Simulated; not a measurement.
Runs of the program on ZrO2. The structure is cubic, space group Fm-3m (No. 225). Conventional cell: a = 5.090 Å, b = 5.090 Å, c = 5.090 Å, α = 90.00°, β = 90.00°, γ = 90.00°. Zr (site symmetry m-3m) is surrounded by 8 O at 2.20 Å. O (site symmetry -43m) has 4 Zr at 2.20 Å as nearest neighbours. Measurements of this composition are mostly on another form, of space group No. 14.

```csv
task,level,k mesh,cutoff (eV),smearing,atoms under strain,points for each segment of the path,mesh quality,gap on the mesh (eV),pressure (GPa)
Born charges and dielectric tensor,PBEsol,9 × 9 × 9,420,fixed,-,-,not flagged,3.34,-
single point,RPBE,9 × 9 × 9,420,gaussian 0.05 eV,-,-,not flagged,3.46,8.4
elastic constants,PBEsol,7 × 7 × 7,420,fixed,clamped,-,not flagged,(a),-3.8
band structure,r2SCAN50,5 × 5 × 5,500,fermi-dirac 0.05 eV,-,4,coarse,8.69,-8.8
band structure,r2SCANh,5 × 5 × 5,500,fermi-dirac 0.05 eV,-,4,coarse,(b),-2.0
```

Alike in all rows: potentials or basis built-in PAW; no spin polarisation; cell as given.

Estimate the missing entries.

(a) 3.38; (b) 4.97.

Caveats: some runs use coarse meshes; the PAW data sets come from PBE, with cores solved anew for the run's functional, which leaves a small shift of forces and pressure; odd divisions of the mesh miss points on the zone boundary, where band edges often lie, so the gap on the mesh can be too wide (some runs); the k mesh misses the band edges, so the gap on the mesh is wider than the one along the path (some runs); the thresholds are loose for stress (some runs); the cell is more than 3 GPa from zero pressure, which shifts response properties (some runs).

A k mesh can miss the band edges, and the runs leave out spin-orbit coupling on Zr.

Runs at the PBE level aren't shown here.

Time and hardware: 5 timed runs behind this (inputs of 3 atoms) took 1.1 s to 3.3 min of wall time each (median 12 s), on 2 threads of Arm Neoverse N1 or Arm Neoverse V1. Of these: RPBE single point, 1.1 s; PBEsol elastic-constant run, 6.3 s; r2SCANh band structure, 3.2 min; r2SCAN50 band structure, 3.3 min. The times give a sense of scale, and aren't a controlled comparison. The hosts were shared, so the times are rough. The program was a development build.
